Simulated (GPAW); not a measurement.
Runs of GPAW 26.7.0 on NiO2. Symmetry: P-3m1, No. 164, trigonal system. Conventional cell: a = 2.799 Å, b = 2.799 Å, c = 4.618 Å, α = 90.00°, β = 90.00°, γ = 120.00°. Around Ni (site symmetry -3m) lie 6 O at 1.88 Å. O (site symmetry 3m) is surrounded by 3 Ni at 1.88 Å. The cell comes from a database or a generator and needn't be the stable form of this composition.

```csv
task,level,potentials or basis,spin,cell,k mesh,band path,band points,spin axis theta (degrees),spin axis phi (degrees),gap on the mesh (eV),pressure (GPa),moment (μB),largest force (eV/Å)
band structure,PW91,"PAW data sets generated in the run's folder for this functional, pw","collinear, random start, SOC",volume scaled by 1.08,7 × 7 × 4,"GMKGALHA,LM,KH",100,90,0,0.93,-8.0,0.00,(a)
single point,PBE,"GPAW PAW data sets (gpaw-data 1.2.1), pw","collinear, ferromagnetic start",as given,11 × 11 × 6,-,-,-,-,0.99,(b),0.00,0.26
electrostatic potential,vdW-DF,"GPAW PAW data sets (gpaw-data 1.2.1), pw","collinear, random start",volume scaled by 1.04,9 × 9 × 5,-,-,-,-,1.15,-,0.00,0.41
single point,r4SCAN,"GPAW PAW data sets (gpaw-data 1.2.1), pw","collinear, ferromagnetic start",as given,7 × 7 × 4,-,-,-,-,1.54,-2.9,0.00,0.05
```

Alike in all rows: cutoff (eV) 800; smearing fermi-dirac 0.05 eV.

Problem. Fill in the values left out.

Solution. (a) 0.79; (b) 6.9.

Caveats: the run has no moments, though such compounds are often magnetic; a magnetic state may lie lower; the stock nickel data set gives pressures a few GPa off other programs (some runs); an odd mesh through Γ misses points on the zone boundary, where band edges often lie (some runs); the PAW data sets were made with another functional, which shifts forces and pressure a little (some runs); spin-orbit coupling was added after a scalar SCF, so levels and gaps hold it while energy, forces, pressure and moments don't (some runs).

Run times: 4 timed runs behind this (inputs of 3 atoms) needed 66 s to 2.2 min of wall time each, on one thread of Arm Neoverse V1 or Arm Neoverse V2. For example: PW91 band structure with spin-orbit coupling, 1.8 min; r4SCAN single point, 2 min; PBE single point, 2.2 min. This isn't a like-for-like benchmark. The hosts were shared, so the times are rough.
